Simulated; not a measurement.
# SrBiO3: the band gap up the ladder of functionals

The task here is to estimate one member of a computed series from the others.

Program: an electronic-structure code. PAW datasets, plane waves. Computed at 0 K without zero-point motion; spin polarisation is off.

## The system as given

The cell was relaxed beforehand with r2SCAN.

The symmetry is P2_1/c (No. 14, monoclinic); a = 5.948 Å, b = 6.128 Å, c = 10.362 Å, β = 124.9° in the conventional setting, 15.48 Å³ an atom. Near Sr stand 6 O at 2.50–2.82 Å; near Bi stand 6 O at 2.31–2.33 Å; near Bi stand 6 O at 2.12–2.13 Å; near O stand 2 Bi at 2.13–2.33 Å and 2 Sr at 2.53–2.79 Å; near O stand 2 Bi at 2.12–2.31 Å and 2 Sr at 2.53–2.82 Å.

Coordinates:

```cif
data_structure
_symmetry_space_group_name_H-M 'P 1'
_symmetry_Int_Tables_number 1
_cell_length_a 5.9481
_cell_length_b 6.1285
_cell_length_c 10.3619
_cell_angle_alpha 90.000
_cell_angle_beta 124.938
_cell_angle_gamma 90.000
_cell_volume 309.64
loop_
_atom_site_label
_atom_site_type_symbol
_atom_site_fract_x
_atom_site_fract_y
_atom_site_fract_z
_atom_site_occupancy
Sr1 Sr 0.73640 0.44982 0.75073 1
Sr2 Sr 0.26360 0.94982 0.74927 1
Sr3 Sr 0.26360 0.55018 0.24927 1
Sr4 Sr 0.73640 0.05018 0.25073 1
Bi1 Bi 0.00000 0.00000 0.00000 1
Bi2 Bi 0.00000 0.50000 0.50000 1
Bi3 Bi 0.50000 0.00000 0.50000 1
Bi4 Bi 0.50000 0.50000 0.00000 1
O1 O 0.62975 0.21589 0.94088 1
O2 O 0.37025 0.71589 0.55912 1
O3 O 0.37025 0.78411 0.05912 1
O4 O 0.62975 0.28411 0.44088 1
O5 O 0.73379 0.69363 0.94743 1
O6 O 0.26621 0.19363 0.55257 1
O7 O 0.26621 0.30637 0.05257 1
O8 O 0.73379 0.80637 0.44743 1
O9 O 0.15774 0.54197 0.76256 1
O10 O 0.84226 0.04197 0.73744 1
O11 O 0.84226 0.45803 0.23744 1
O12 O 0.15774 0.95803 0.26256 1
```

Set-up of the first run:

Input file input.yaml:

```yaml
crystal:
  lattice:
    - [5.9480866765, 0.0, 0.0030649937]
    - [0.0, 6.1284936945, 0.0]
    - [-5.9385427086, 0.0, 8.4913313869]
  atoms:
    - { symbol: Sr, position: [0.7363995622, 0.4498214107, 0.750726092] }
    - { symbol: Sr, position: [0.2636004378, 0.9498214107, 0.749273908] }
    - { symbol: Sr, position: [0.2636004378, 0.5501785893, 0.249273908] }
    - { symbol: Sr, position: [0.7363995622, 0.0501785893, 0.250726092] }
    - { symbol: Bi, position: [0.0, 0.0, 0.0] }
    - { symbol: Bi, position: [0.0, 0.5, 0.5] }
    - { symbol: Bi, position: [0.5, 0.0, 0.5] }
    - { symbol: Bi, position: [0.5, 0.5, 0.0] }
    - { symbol: O, position: [0.629746776, 0.2158918702, 0.9408846026] }
    - { symbol: O, position: [0.370253224, 0.7158918702, 0.5591153974] }
    - { symbol: O, position: [0.370253224, 0.7841081298, 0.0591153974] }
    - { symbol: O, position: [0.629746776, 0.2841081298, 0.4408846026] }
    - { symbol: O, position: [0.7337875332, 0.6936329329, 0.9474321001] }
    - { symbol: O, position: [0.2662124668, 0.1936329329, 0.5525678999] }
    - { symbol: O, position: [0.2662124668, 0.3063670671, 0.0525678999] }
    - { symbol: O, position: [0.7337875332, 0.8063670671, 0.4474321001] }
    - { symbol: O, position: [0.1577383047, 0.5419674043, 0.7625571262] }
    - { symbol: O, position: [0.8422616953, 0.0419674043, 0.7374428738] }
    - { symbol: O, position: [0.8422616953, 0.4580325957, 0.2374428738] }
    - { symbol: O, position: [0.1577383047, 0.9580325957, 0.2625571262] }
kpoints:
  mp_grid: { grid: [6, 4, 4] }
  band_path:
    path:
      - [0.0, 0.0, 0.0]
      - [0.0, 0.5, 0.0]
      - [2.801959872224e-21, 0.5, 0.5]
      - [2.801959872224e-21, 0.0, 0.5]
      - [0.0, 0.0, 0.0]
      - [-0.5, 0.0, 0.5]
      - [-0.5, 0.5, 0.5]
      - [0.0, 0.5, 0.0]
      - [-0.5, 0.5, -1.102521073678e-16]
      - [-0.5, 0.0, -1.102521073678e-16]
      - [0.0, 0.0, 0.0]
    npoints: 10
hamiltonian:
  xc: pbe
scf:
  occupations: { method: fermi_dirac, width: 0.02 }
  n_extra_bands: 9
output:
  forces: true
  stress: true
  eigenvalues: true
```

Among the steps run: PBE bands along the symmetry lines; r2SCAN at the same geometry; HSE06; PBE+SOC; PBE0 at the same geometry.

One table of the session follows, with a row left open; its other results are not shown here.

```
  level  gap (eV)
    PBE      0.56
 r2SCAN         ?
  HSE06      1.22
PBE+SOC      0.47
   PBE0      1.89
```

**Question.** Estimate the row for r2SCAN.

The run gave: gap (eV): 0.73. In the column «gap (eV)» it lies between PBE (0.56) and HSE06 (1.22).

Meshes: PBE 6×4×4, r2SCAN 6×4×4, HSE06 4×2×2, PBE+SOC 6×4×4, PBE0 4×2×2

Against HSE06, PBE is short by 0.66 eV, at 46 % of it, and r2SCAN 60 %. PBE0 lies 0.68 eV above HSE06, which differs from it by screening the long-range exchange.

To keep in mind: Warnings in the runs' records: stress scf threshold loose, stress exchange threshold loose.

Run times: 5 timed runs behind this (inputs of 20 atoms) took 12 s to 1.8 min of wall time each (median 21 s), on one NVIDIA H100 GPU, with 2 threads of AMD EPYC 7R13 (Zen 3). Of these: PBE band structure, 12 s; r2SCAN single point, 16 s; PBE0 single point, 87 s; HSE06 single point, 1.8 min. This isn't a like-for-like benchmark. The hosts were shared with other jobs. The program was a development build.
